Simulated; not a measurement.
Clean, relaxed (100) surface of Al, space group Fm-3m (No. 225) (top face towards +c; atoms held fixed, by place in the list: 1, 2, 3, 4, 5, 6, 7, 8):

```
CELL_PARAMETERS angstrom
5.63242 0.00000 0.00000
0.00000 5.63242 0.00000
0.00000 0.00000 22.97409
ATOMIC_POSITIONS crystal
Al 0.25000 0.25000 0.36998
Al 0.25000 0.75000 0.36998
Al 0.75000 0.25000 0.36998
Al 0.75000 0.75000 0.36998
Al 0.50000 0.50000 0.45666
Al 0.50000 0.00000 0.45666
Al 0.00000 0.50000 0.45666
Al 0.00000 0.00000 0.45666
Al 0.75000 0.75000 0.54696
Al 0.75000 0.25000 0.54696
Al 0.25000 0.75000 0.54696
Al 0.25000 0.25000 0.54696
Al 0.00000 0.00000 0.63679
Al 0.00000 0.50000 0.63679
Al 0.50000 0.00000 0.63679
Al 0.50000 0.50000 0.63679
```

These are results of an electronic-structure code, DFT PBE+D3(BJ), scalar-relativistic, plane waves, PAW, not measurements. Settings: cutoff 420 eV, Γ-centred mesh 5×5×1 on the computed 16-atom cell, Gaussian smearing of 0.10 eV; no spin polarisation. A dipole correction removes the field between periodic images along c.

CF3 is put at the top (Al) at (0.00, 0.00) site, one adsorbate per 31.7 Å², and relaxed. E_ads counts from the clean slab and the free adsorbate (spin-polarised where it has unpaired electrons); negative means bound. Heights count from the highest slab atom after relaxation. Bonded neighbours lie within 1.25 times the sum of covalent radii (1.35 for H) and, on that scale, within 12 % of the closest. With the adsorbate the cell is lengthened along c to keep the vacuum.

(1) How strongly does it bind, and where does its anchoring atom end?

(2) How high does its anchoring atom sit over the highest slab atom, and what is the shortest contact with the surface?

(3) The clean face has a work function of 4.29 eV. How does the adsorbate change it?

(4) Does the adsorbate stay in one piece?

Each end is the local minimum or symmetric point that its start leads to. The slab is only 6.0 Å thick, so the energies aren't converged with thickness.

Spin polarisation was left out, and a magnetic state may lie lower.

Answers

(1) -1.76 eV; at (0.02, 0.00), 1 bonded neighbour (Al).

(2) 2.10 Å; C–Al 2.10 Å.

(3) By +1.58 eV.

(4) Yes.

Wall times, where recorded: PBE+D3(BJ) cell relaxation, 2.6 s on 2 threads; PBE+D3(BJ) relaxation (5 runs, 4 to 20 atoms), 17 s to 11 min each on 1 to 4 threads. They ran on Arm Neoverse V2 or Intel Xeon 6975P-C (Granite Rapids), where recorded. Launch command of the longest: `dft run input.yaml --threads 2 --pin off --max-ram 5120MiB --backend cpu --events-out ev --progress --plain --runs-dir out`. The times give a sense of scale, and aren't a controlled comparison. Some hosts were shared, so the times are rough. The program was a development build.
